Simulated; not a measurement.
A run of the program:

Contents of input.yaml:

```yaml
crystal:
  lattice:
    - [3.20775807, 0.0, 0.0]
    - [0.0, 3.20775807, 0.0]
    - [0.0, 0.0, 3.20775807]
  atoms:
    - { symbol: Au, position: [0.0, 0.0, 0.0] }
    - { symbol: Mn, position: [0.5, 0.5, 0.5], spin: 4.0 }
hamiltonian:
  xc: pbesol
  pseudopotentials: { kind: paw }
magnetization:
  spin_polarized: true
kpoints:
  mp_grid: { grid: [8, 8, 8] }
scf:
  occupations: { method: fermi_dirac, width: 0.05 }
output:
  forces: true
  stress: true
  eigenvalues: true
```

Potentials or basis: built-in PAW.

The run is started by

```console
$ dft run input.yaml --threads 2 --pin off --max-ram 5632MiB --backend cpu --events-out ev --progress --plain --runs-dir out
```

Hardware: 2 threads of Arm Neoverse V1, with other jobs on the host.

Problem. Estimate the wall time of this run.

Solution. Wall time 3.3 s on 2 threads of Arm Neoverse V1, with other jobs on the host, peak memory 0.33 GiB. Counts: scf iterations 11, plane waves 619, k points 35, bands 23.
